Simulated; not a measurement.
# Field gradients at the nuclei of CdCl2

```
Cd Cl
1.0
     1.92673    1.11240    5.81921
    -1.92673    1.11240    5.81921
     0.00000   -2.22479    5.81921
Cd Cl
1 2
Direct
  0.00000 0.00000 0.00000
  0.75000 0.75000 0.75000
  0.25000 0.25000 0.25000
```

Atom numbers follow the list: Cd1, Cl2, Cl3.

The conventional cell has a = 3.853 Å, b = 3.853 Å, c = 17.458 Å, α = 90.00°, β = 90.00°, γ = 120.00°. Cd (atom 1) is surrounded by 6 Cl at 2.66 Å. Cl (atom 2) has 3 Cd at 2.66 Å as nearest neighbours.

The cell is COD entry 1011332, as deposited and not checked against the literature; nothing was relaxed. It is an old determination, and later ones may differ.

All numbers are computed: DFT, PBE, all-electron PAW with datasets made for the crystal, scalar-relativistic; DFT, PBE, PAW with the program's default frozen-core files, scalar-relativistic.

For the crystal-made all-electron datasets (AE datasets): a Γ-centred 9×9×9 k mesh, Fermi–Dirac smearing of 0.01 eV, cutoff 260 eV (chosen by the program for this cell), no spin polarisation. PAW takes a cutoff of 420 eV at this cell. The runs share mesh, smearing and spin set-up.

No spin–orbit coupling: at heavy atoms the gradients can be off by tens of per cent for that reason.

Vzz is the principal value of largest size of the traceless field-gradient tensor, in 10²¹ V/m², and η = (Vxx − Vyy)/Vzz with |Vzz| ≥ |Vyy| ≥ |Vxx|.

| site | site symmetry | Vzz (η), AE datasets | Vzz (η), PAW |
| --- | --- | --- | --- |
| Cd1 | -3m | 1.75 (η = 0.00) | 1.74 (η = 0.00) |
| Cl2 | 3m | -2.76 (η = 0.00) | -2.78 (η = 0.00) |

The Cartesian tensor at Cl2 from AE datasets, in 10²¹ V/m²:

```
 1.38  0.00  0.00
 0.00  1.38  0.00
 0.00  0.00 -2.76
```

(1) Taking Q(Cl-35) = -0.0817 b, what quadrupole coupling constant follows at Cl2 from AE datasets?

Results:

(1) Cq = eQVzz/h = 24.180 MHz × -0.0817 × (-2.76) = 5.45 MHz.

Timing: of two timed runs behind this (inputs of 3 atoms), the shorter took 28 s of wall time and the longer 37 s, on one thread (processor not recorded). The program was a development build.
